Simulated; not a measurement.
Runs of the program on CuO. It takes space group Cc (No. 9, monoclinic). Conventional cell: a = 4.689 Å, b = 3.427 Å, c = 5.132 Å, α = 90.00°, β = 99.65°, γ = 90.00°. Cu (site symmetry 1) has 4 O at 1.91 to 2.02 Å as nearest neighbours. O (site symmetry 1) has 4 Cu at 1.91 to 2.02 Å as nearest neighbours.

```tsv
task	level	U	cell	cutoff (eV)	points for each segment of the path	hubbard projectors	double counting	gap on the mesh (eV)	pressure (GPa)	relaxed volume (Å³/atom)	largest force (eV/Å)
band structure	PBEsol+U	Cu d U = 5.3 eV	as given	420	14	ortho-atomic (the default)	fll (the default)	none	-0.1	-	(a)
relaxation of cell and atoms	PBE+U	Cu d U = 4.5 eV	relaxed	420	-	ortho-atomic (the default)	fll (the default)	none	0.0	(b)	-
density of states	r2SCAN	-	as given	500	-	-	-	none	-1.3	-	0.73
relaxation of cell and atoms	PBE+U	Cu d U = 5.3 eV	relaxed	420	-	ortho-atomic (the default)	fll (the default)	none	0.0	11.43	-
```

Alike in all rows: potentials or basis built-in PAW; no spin polarisation; k mesh 10 × 10 × 5; smearing fermi-dirac 0.05 eV.

**Question.** Fill in the values left out.

**Answer.** (a) 0.80; (b) 11.39.

Caveats: the run has no spin polarisation; U without spin polarisation on a metal has little footing (some runs); the PAW data sets come from PBE, with cores solved anew for the run's functional, which leaves a small shift of forces and pressure (some runs); the plane-wave basis is chosen anew once the cell has moved, so the energies of steps on either side of that aren't comparable (some runs); the volume moved by +12 % from the deposited cell, more than functionals usually miss (some runs); semilocal functionals often make such compounds metallic where correlation or magnetic order opens a gap, which also shifts bond lengths (some runs).

A gap of «none» marks a metal or a gap under the smearing width.

Timing: 4 timed runs behind this (inputs of 4 atoms) took 18 s to 4.6 min of wall time each, on 2 threads of Arm Neoverse V1 or Arm Neoverse V2. Of these: PBEsol+U band structure, 18 s; PBE+U cell relaxation (2 runs), 3.9 to 4.6 min each. Launch command: `dft run input.yaml --threads 2 --pin off --max-ram 5632MiB --backend cpu --events-out ev --progress --plain --runs-dir out`. The times give a sense of scale, and aren't a controlled comparison. The hosts were shared with other jobs. The program was a development build.
